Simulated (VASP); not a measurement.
# Find the fault: MnSe, DFT+U run

MnSe, F-43m (no. 216), 4 atoms in the cell. r2SCAN, DFT+U; PAW potentials Se, Mn_pv (PBE set).

The run ends normally, but its results are wrong: gap 0.000 in place of 2.834 eV; pressure -11.74 in place of 3.86 GPa.

The input:

INCAR:
```
SYSTEM = MnSe
  ALGO = Normal
  AMIX = 0.2
  AMIX_MAG = 0.8
  BMIX = 1E-4
  BMIX_MAG = 1E-4
  EDIFF = 1E-6
  ENCUT = 430
  ISIF = 2
  ISMEAR = 0
  ISPIN = 1
  LASPH = .TRUE.
  LCHARG = .FALSE.
  LDAU = .TRUE.
  LDAUJ = 0 0
  LDAUL = -1 2
  LDAUPRINT = 1
  LDAUTYPE = 2
  LDAUU = 0 3
  LMAXMIX = 4
  LMIXTAU = .TRUE.
  LORBIT = 11
  LREAL = .FALSE.
  LWAVE = .FALSE.
  METAGGA = R2SCAN
  NELM = 80
  PREC = Accurate
  SIGMA = 0.05
```

KPOINTS:
```
Automatic mesh
0
Gamma
  5 5 4
  0 0 0
```

POSCAR:
```
MnSe
1.0
    0.0000000000      2.9100000000      2.9100000000
    0.0000000000     -2.9100000000      2.9100000000
    5.8200000000      0.0000000000      0.0000000000
Se Mn
2 2
Direct
    0.5000000000      0.0000000000      0.7500000000
    0.0000000000      0.5000000000      0.2500000000
    0.0000000000      0.0000000000      0.0000000000
    0.5000000000      0.5000000000      0.5000000000
```

Commands:
```
cat potpaw_PBE.64/Se/POTCAR potpaw_PBE.64/Mn_pv/POTCAR > POTCAR
mpirun -np 4 vasp_std > vasp.out
```

## Answer

Cause: no spin polarisation in a magnetic insulator.

Changes that mend it:
```
- ISPIN = 1
+ ISPIN = 2
+ MAGMOM = 0 0 5 -5
```

The faulty run was also given a lower NELM, to keep it short.

The working inputs serve as the yardstick here. Their own meshes and cutoffs needn't be converged.

Cost: 3 timed runs behind this (inputs of 4 atoms) took 35 s to 21 min of wall time each, on 4 MPI ranks of Intel Xeon Platinum 8488C (Sapphire Rapids). Among them: r2SCAN+U relaxation, 21 min. The hosts were shared with other jobs, which can slow a run.
